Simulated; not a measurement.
# Strain response of LiPb

The calculation used DFT PBE, scalar-relativistic, plane waves, PAW. (420 eV cutoff, 9×9×6 k-mesh, Gaussian smearing of 0.10 eV, no spin polarisation)

Reference structure (relaxed):

```
CELL_PARAMETERS angstrom
5.05531 0.00000 0.00000
-2.52766 4.37803 0.00000
0.00000 0.00000 6.19361
ATOMIC_POSITIONS crystal
Li 0.33333 0.66667 0.16667
Li 0.00000 0.00000 0.50000
Li 0.66667 0.33333 0.83333
Pb 0.00000 0.00000 0.00000
Pb 0.66667 0.33333 0.33333
Pb 0.33333 0.66667 0.66667
```

Deformation: biaxial strain in the a-b plane, with the length and tilt of c and the atoms relaxed, all within the symmetry that the strain leaves. Energies are extrapolated to zero smearing. On this cell's mesh the reference holds a stress of up to 0.25 GPa.

Spin–orbit coupling is left out, which can shift energies with elements as heavy as these.

```csv
strain (%),ΔE (meV/atom),a (Å),b (Å),c (Å)
-3.0,7.3,4.904,4.904,6.364
-2.0,3.6,4.954,4.954,6.295
-1.0,1.1,5.005,5.005,6.224
+0.0,0.0,5.055,5.055,6.194
+1.0,0.4,5.106,5.106,6.122
+2.0,2.9,5.156,5.156,6.089
+3.0,7.0,5.207,5.207,6.056
```

(1) What stiffness (1/V) d²E/dε² at zero strain does a cubic fit over all points give?

(2) How does the free axis c answer a small strain?

## Answers

(1) A cubic fit gives (1/V) d²E/dε² = 112 GPa at zero strain (twice the biaxial modulus).

(2) Between the innermost points its strain is -0.82 times the applied one.

Wall-clock times with 6 atoms in the input, where recorded: PBE single point, 13 s; PBE cell relaxation (6 runs), 42 to 44 s each. They ran on one thread (processor not recorded). This isn't a like-for-like benchmark. The program was a development build.
